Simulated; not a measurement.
Bands of ThP

```
CELL_PARAMETERS angstrom
0.00000 2.91350 2.91350
2.91350 0.00000 2.91350
2.91350 2.91350 0.00000
ATOMIC_POSITIONS crystal
Th 0.00000 0.00000 0.00000
P 0.50000 0.50000 0.50000
```

Atom numbers follow the list: Th1, P2.

The cell is COD entry 2300553, as deposited and not checked against the literature; nothing was relaxed.

No spin–orbit coupling, which matters for the heavy atoms here.

Method: DFT, PBE, all-electron LAPW, scalar-relativistic.

The runs use a Γ-centred 12×12×12 k mesh, Fermi–Dirac smearing of 0.03 eV, basis error target 0.25 meV/atom, no spin polarisation.

Points in fractions of the reciprocal vectors of this cell: Γ (0, 0, 0), X (0.5, 0, 0.5), U (0.625, 0.25, 0.625), K (0.375, 0.375, 0.75), L (0.5, 0.5, 0.5), W (0.5, 0.25, 0.75). The path joins them by straight lines in the order Γ–X–U–K–Γ–L–W–X; legs that retrace an earlier one aren't tabulated. Energies are in eV from the Fermi level.

Question: Metal or insulator at this level of theory?

Answer: No gap opens: metallic or semimetallic.

Question: Tabulate bands 19 to 24, counted from the lowest band of the run, along the path.

Answer: 
| k (1/Å) | point | band 19 | band 20 | band 21 | band 22 | band 23 | band 24 |
| --- | --- | --- | --- | --- | --- | --- | --- |
| 0.00 | Γ | -1.70 | -1.70 | -1.70 | 0.15 | 0.15 | 0.15 |
| 0.27 |  | -2.96 | -1.83 | -1.83 | -0.48 | 0.69 | 0.69 |
| 0.54 |  | -3.85 | -1.86 | -1.86 | -1.31 | 1.58 | 1.59 |
| 0.81 |  | -2.92 | -1.87 | -1.69 | -1.69 | 1.83 | 1.95 |
| 1.08 | X | -2.07 | -1.85 | -1.58 | -1.58 | 1.95 | 2.02 |
| 1.17 |  | -2.17 | -1.87 | -1.66 | -1.52 | 1.94 | 2.00 |
| 1.27 |  | -2.46 | -1.93 | -1.89 | -1.31 | 1.89 | 1.94 |
| 1.36 |  | -2.88 | -2.19 | -2.02 | -0.97 | 1.82 | 1.83 |
| 1.46 | U | -3.34 | -2.51 | -2.13 | -0.51 | 1.67 | 1.71 |
| 1.62 |  | -3.65 | -2.58 | -2.24 | -0.05 | 1.23 | 1.89 |
| 1.79 |  | -3.82 | -2.50 | -2.39 | 0.58 | 0.63 | 2.00 |
| 1.95 |  | -3.65 | -2.58 | -2.24 | -0.05 | 1.23 | 1.89 |
| 2.12 | K | -3.34 | -2.51 | -2.13 | -0.51 | 1.67 | 1.71 |
| 2.41 |  | -4.42 | -3.20 | -2.38 | 0.99 | 1.11 | 1.27 |
| 2.69 |  | -4.16 | -3.17 | -2.32 | 0.28 | 0.74 | 1.54 |
| 2.98 |  | -2.78 | -2.40 | -1.93 | -0.04 | 0.31 | 0.71 |
| 3.26 | Γ | -1.70 | -1.70 | -1.70 | 0.15 | 0.15 | 0.15 |
| 3.50 |  | -2.40 | -2.11 | -2.11 | 0.02 | 0.36 | 0.36 |
| 3.73 |  | -3.67 | -2.80 | -2.80 | 0.12 | 0.87 | 0.87 |
| 3.96 |  | -4.76 | -3.30 | -3.30 | 0.61 | 1.37 | 1.37 |
| 4.20 | L | -5.23 | -3.47 | -3.47 | 1.00 | 1.56 | 1.56 |
| 4.39 |  | -4.97 | -3.36 | -3.24 | 0.93 | 1.39 | 1.59 |
| 4.58 |  | -4.38 | -3.00 | -2.76 | 0.72 | 0.97 | 1.75 |
| 4.77 |  | -3.82 | -2.50 | -2.39 | 0.58 | 0.63 | 2.00 |
| 4.96 | W | -3.60 | -2.26 | -2.26 | 0.56 | 0.56 | 2.12 |
| 5.09 |  | -3.35 | -2.33 | -2.14 | -0.13 | 1.19 | 2.07 |
| 5.23 |  | -2.69 | -2.31 | -2.00 | -0.78 | 1.64 | 2.03 |
| 5.36 |  | -2.19 | -1.94 | -1.89 | -1.31 | 1.90 | 2.01 |
| 5.50 | X | -2.07 | -1.85 | -1.58 | -1.58 | 1.95 | 2.02 |

The run behind this (2 atoms in its input) took 47 s of wall time on one thread (processor not recorded). The program was a development build.
